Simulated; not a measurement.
Runs of the program on GaSe. Symmetry: R3m, No. 160, trigonal system. The conventional cell has a = 3.774 Å, b = 3.774 Å, c = 26.114 Å, α = 90.00°, β = 90.00°, γ = 120.00°. Se (site symmetry 3m) has 3 Ga at 2.47 Å as nearest neighbours. Se (site symmetry 3m) has 3 Ga at 2.47 Å as nearest neighbours. Ga (site symmetry 3m) has 1 Ga at 2.44 Å and 3 Se at 2.47 Å as nearest neighbours. Ga (site symmetry 3m) has 1 Ga at 2.44 Å and 3 Se at 2.47 Å as nearest neighbours. Measurements of this composition are mostly on another form, of space group No. 187.

```csv
task,level,k mesh,smearing,atoms under strain,gap on the mesh (eV),pressure (GPa),largest force (eV/Å)
single point,PBE,8 × 8 × 8,gaussian 0.022 eV,-,1.34,1.9,0.28
single point,PBE,8 × 8 × 8,gaussian 0.019 eV,-,1.34,1.9,0.28
single point,PBE,8 × 8 × 8,gaussian 0.023 eV,-,1.34,1.9,0.28
elastic constants,PBEsol,6 × 6 × 6,fixed,clamped,1.25,-0.5,(a)
single point,PBE,8 × 8 × 8,gaussian 0.017 eV,-,1.34,1.9,0.28
```

Alike in all rows: potentials or basis built-in PAW; no spin polarisation; cell as given; cutoff (eV) 420.

**Question.** Estimate the missing entries.

**Answer.** (a) 0.05.

Caveats: the PAW data sets come from PBE, with cores solved anew for the run's functional, which leaves a small shift of forces and pressure (some runs).

A k mesh can miss the band edges, and the runs leave out spin-orbit coupling on Ga, Se.

Wall times with 4 atoms in the input: PBE single point (4 runs), 11 to 17 s each; PBEsol elastic-constant run, 96 s. They ran on one thread of Intel Xeon at 2.3 GHz. Launch command: `dft run input.yaml --threads 1 --pin off --max-ram 3584MiB --backend cpu --events-out ev --progress --plain --runs-dir out`. This isn't a like-for-like benchmark. The hosts were shared with other jobs. The program was a development build.
